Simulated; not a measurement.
HBr: energy from the work of forces and stress

```xyz
8
Lattice="5.8476 0.0000 0.0000 0.0000 6.0327 0.0000 0.0000 0.0000 6.2542" Properties=species:S:1:pos:R:3 pbc="T T T"
H     2.6101    2.2510    4.2046
H     5.5339    0.7654    2.0495
H     0.3136    3.7817    1.0775
H     3.2374    5.2673    5.1766
Br    4.3498    4.4954    4.6781
Br    1.4978    1.4790    4.7032
Br    1.4260    4.5537    1.5761
Br    4.4215    1.5373    1.5510
```

Level of theory: DFT r2SCAN, scalar-relativistic, plane waves, PAW.

Plane waves to 500 eV, a k mesh through Γ of 4×4×4 on the computed 8-atom cell and Gaussian smearing (0.02 eV); no spin polarisation.

At the start the stress (GPa, compression positive, xx yy zz yz xz xy) is -1.18 -0.78 -0.44 0.00 0.00 0.00 and the forces (eV/Å) are H1 (-0.25, -0.15, 0.12); H2 (-0.25, 0.15, -0.12); H3 (0.25, 0.15, 0.12); H4 (0.25, -0.15, -0.12); Br5 (-0.25, 0.15, 0.10); Br6 (0.25, 0.15, -0.10); Br7 (-0.25, -0.15, -0.10); Br8 (0.25, -0.15, 0.10). Each variant moves atoms by u and then strains the cell by ε, so an atom ends at (r + u)(1 + ε); shears are tensor components, each standing twice in ε. The starting volume is 220.63 Å³.

Variant 1: strain (xx yy zz yz xz xy, %) 0.54 5.65 3.85 -0.35 3.00 0.15, moves (Å) H1 (-0.026, -0.006, -0.009); H2 (0.054, -0.132, -0.018); H3 (0.001, 0.015, 0.076); H4 (0.062, 0.066, -0.089); Br5 (0.022, 0.072, -0.023); Br6 (0.027, -0.055, 0.084); Br7 (-0.108, -0.032, -0.026); Br8 (-0.031, 0.072, 0.004). There the stress is -1.29 -1.53 -0.64 1.42 -0.22 1.72 GPa and the forces (eV/Å) are H1 (-0.81, -0.71, 0.48); H2 (-2.29, 1.88, -1.05); H3 (-1.72, -1.30, -0.72); H4 (-0.58, 0.48, 0.22); Br5 (0.57, -0.48, -0.23); Br6 (0.82, 0.71, -0.48); Br7 (1.69, 1.39, 0.76); Br8 (2.33, -1.96, 1.03).

Variant 2: strain (xx yy zz yz xz xy, %) 5.79 1.62 -5.29 0.00 0.00 0.00, moves (Å) H1 (0.061, -0.085, 0.048); H2 (0.061, 0.085, -0.048); H3 (-0.061, 0.085, 0.048); H4 (-0.061, -0.085, -0.048); Br5 (-0.070, -0.032, 0.029); Br6 (0.070, -0.032, -0.029); Br7 (-0.070, 0.032, -0.029); Br8 (0.070, 0.032, 0.029). There the stress is -0.83 -0.45 -0.18 0.00 0.00 0.00 GPa and the forces (eV/Å) are H1 (-0.12, -0.03, 0.04); H2 (-0.12, 0.03, -0.04); H3 (0.12, 0.03, 0.04); H4 (0.12, -0.03, -0.04); Br5 (-0.12, 0.04, 0.01); Br6 (0.12, 0.04, -0.01); Br7 (-0.12, -0.04, -0.01); Br8 (0.12, -0.04, 0.01).

Variant 3: no strain, moves (Å) Br7 (0.084, -0.157, -0.330). There the stress is 0.66 -0.19 -0.24 0.21 0.30 1.03 GPa and the forces (eV/Å) are H1 (-0.26, -0.15, 0.13); H2 (-0.28, 0.20, -0.13); H3 (-1.80, -0.99, -0.30); H4 (0.25, -0.14, -0.17); Br5 (-0.23, 0.15, 0.09); Br6 (0.25, 0.12, -0.15); Br7 (1.80, 1.02, 0.41); Br8 (0.28, -0.21, 0.11).

Variant 4: strain (xx yy zz yz xz xy, %) 3.18 3.15 4.67 -0.18 0.46 0.19, moves (Å) H1 (0.077, 0.001, -0.114); H2 (-0.151, -0.066, 0.070); H3 (-0.057, -0.122, -0.051); H4 (0.111, 0.101, -0.051); Br5 (0.019, 0.003, 0.056); Br6 (0.189, 0.004, -0.011); Br7 (-0.124, -0.008, -0.024); Br8 (-0.064, 0.086, 0.125). There the stress is -2.25 -1.92 -0.83 -0.02 -0.61 -0.13 GPa and the forces (eV/Å) are H1 (-0.30, -0.22, 0.21); H2 (-0.99, 0.87, -0.46); H3 (1.23, 1.04, 0.68); H4 (0.13, -0.10, -0.06); Br5 (-0.12, 0.12, 0.03); Br6 (0.26, 0.19, -0.17); Br7 (-1.24, -1.01, -0.63); Br8 (1.03, -0.89, 0.41).

**Question.** Estimate each change of free energy from forces and stresses by the trapezoid rule along the path (r + tu)(1 + tε), t from 0 to 1, and compare with the computed change.

**Answer.** The derivative of the energy along the path is −F·u(1 + tε) for the atoms and −V σ(1 + tε)⁻¹ : ε for the cell, with F, σ and V taken at t (σ positive in compression; 1 eV/Å³ = 160.2 GPa). Averaging t = 0 and t = 1 gives, in meV per atom:
```tsv
variant	work on atoms	work on cell	sum	computed
1	61.8	17.9	79.7	85.3
2	-5.8	8.7	2.8	3.3
3	6.9	0.0	6.9	13.1
4	2.6	23.4	26.1	25.7
```

The rule is exact for a quadratic energy surface and overshoots a term ct³ by c/2, so the difference between the last two columns measures the net anharmonic part along the path (terms of opposite sign can cancel, and the finite basis adds a little): 1 to 48 % here.

Each cell of HBr holds molecules, and where no dispersion correction was added their binding is poorly described.

Cost: 5 runs of about 2.9 core-minutes in all, on Arm Neoverse V2 (shared hosts).